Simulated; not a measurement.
The following input was run with an electronic-structure code.

```yaml
crystal:
  lattice:
    - [3.1363390047, 0.0, 0.0]
    - [0.0, 3.1363390047, 0.0]
    - [0.0, 0.0, 3.1363390047]
  atoms:
    - { symbol: Hf, position: [0.5, 0.5, 0.5], spin: -0.2 }
    - { symbol: Co, position: [0.0, 0.0, 0.0], spin: 1.57 }
basis:
  ecutwfc: 500
kpoints:
  mp_grid: { grid: [14, 14, 14] }
hamiltonian:
  xc: r2scan
scf:
  occupations: { method: gaussian, width: 0.1 }
output:
  forces: true
  stress: true
  eigenvalues: true
  populations: true
magnetization:
  spin_polarized: true
```

Run as
```bash
dft run input.yaml --threads 1 --pin off --max-ram 2560MiB --backend cpu --events-out ev --progress --plain --runs-dir out
```

All numbers below come from DFT r2SCAN, scalar-relativistic, plane waves, PAW.

Abridged output (final results; tables in files aren't shown):

```
SCF 1 converged in 18 iterations: F = -20865.430126 eV  dr2 = 1.01e-9
this state was not tested for a lower state beside it, because the mixer in use, unlike msr1, does not test its closes by its own steps (another_mixer; see scf.mixing.algorithm and scf.lower_state_search)
SCF converged after 18 iterations
Magnetization: 0.9518 μB (21.9759 up, 21.0241 down)
Absolute magnetization: 1.8220 μB (∫|ρ↑−ρ↓|, with the PAW one-centre terms)
Spin contamination: 0.2514 ħ² per cell (⟨S²⟩ above its minimum at these occupations)
Per-site moments (μB) at R_I (Å): [(-0.16161127, 1.12041156), (1.37928990, 1.12041156)]
Free energy (F): -20865.430126 eV
Harris-Foulkes:  -20865.430126 eV  (|F-HF|=2.09e-9)
Internal energy: -20865.425665 eV  (E = F + TS)
E sigma→0 (E₀):  -20865.427896 eV
Entropy (-TS):   -0.004461 eV (-2.231 meV/atom)
Fermi energy:    21.178257 eV
--- Per-component energies (eV) ---
  E_band       = -173.417377
  E_kinetic    = 882.682258
  E_local      = -7568.459566  (includes V_loc(G=0)·N_el)
  E_nonlocal   = -791.933525
  E_hartree    = 3445.799161
  E_xc         = -442.610150
  E_vxc        = -525.632366  (∫ρ·V_xc dr)
  E_paw        = -8478.171426  (= ΣΔE_a)
  E_vpaw       = 908.947417  (= ΣTr[D̂ρ^β])
  E_aug_tail   = 0.000032  (compensation charges beyond the density's cutoff)
  E_vtau       = 29.378063  (kinetic-family band-sum trace: ∫τ·v_τ [+ j·A + Jᵃ·Aᵃ] dr)
  E_ewald      = -7912.758765
  E_core_change = 0.026316  (= ΣΔE_core)
  E_smearing   = -0.004461  (= −TS)
--- Forces (eV/Å), atoms counted from 1 ---
  atom   1  Hf     0.00000000     0.00000000     0.00000000
  atom   2  Co     0.00000000     0.00000000     0.00000000
--- Stress (GPa, compression-positive) ---
        4.852082       0.000000       0.000000
        0.000000       4.852082       0.000000
        0.000000       0.000000       4.852082
  P = ⅓ Tr σ = 4.8521 GPa (48.521 kbar)
--- Band table (eV; the first three rows and the last of 240) ---
  k-point 0 ↑: bands = ["-78.6741", "-42.4070", "-40.4858", "-40.4858", "-40.4858", "-10.2202", "-10.2202", "-10.2202", "9.1668", "9.1668", "9.1668", "9.1862", "9.1862", "9.1862", "9.1928", "12.5865", "16.3847", "16.3847", "18.7677", "18.7677", "18.7677", "21.8210", "21.8210", "26.7706", "26.7706", "26.7706", "29.3449"]
  k-point 1 ↑: bands = ["-78.6741", "-42.4061", "-40.4861", "-40.4857", "-40.4857", "-10.2465", "-10.2182", "-10.2182", "9.1655", "9.1676", "9.1676", "9.1835", "9.1868", "9.1868", "9.1921", "12.7014", "16.4236", "16.4365", "18.7624", "18.7624", "18.7809", "21.7840", "21.8384", "26.2987", "26.2987", "26.7533", "28.9982"]
  k-point 2 ↑: bands = ["-78.6740", "-42.4035", "-40.4868", "-40.4856", "-40.4856", "-10.3195", "-10.2126", "-10.2126", "9.1618", "9.1696", "9.1696", "9.1762", "9.1890", "9.1890", "9.1899", "13.0375", "16.5364", "16.5793", "18.7487", "18.7487", "18.8183", "21.6759", "21.8495", "25.4232", "25.4232", "26.7044", "28.2405"]
  k-point 119 ↓: bands = ["-76.4077", "-42.4264", "-38.2962", "-38.2962", "-38.2962", "-10.7358", "-10.7358", "-10.7358", "9.1318", "9.1318", "9.1318", "9.1398", "9.1744", "9.1744", "9.1744", "18.2996", "18.2996", "18.2996", "18.8979", "18.8979", "18.8979", "22.1588", "22.1588", "26.5234", "28.3930", "28.3930", "29.3811"]
--- Löwdin populations: 2 sites ---
  site symbol q [e]    m [muB]
     0     Hf     26.0515    -0.3285
     1     Co     16.6288     1.3717
  spilling = 0.007435 (of n_electrons = 43.000000)
```

Self-consistency was reached.

It took 51 s on 1 thread of Arm Neoverse V1, on a shared host, peak memory 0.55 GiB.

The state reached may not be the lowest one. Spin-orbit coupling is left out, which matters for the bands of heavy elements.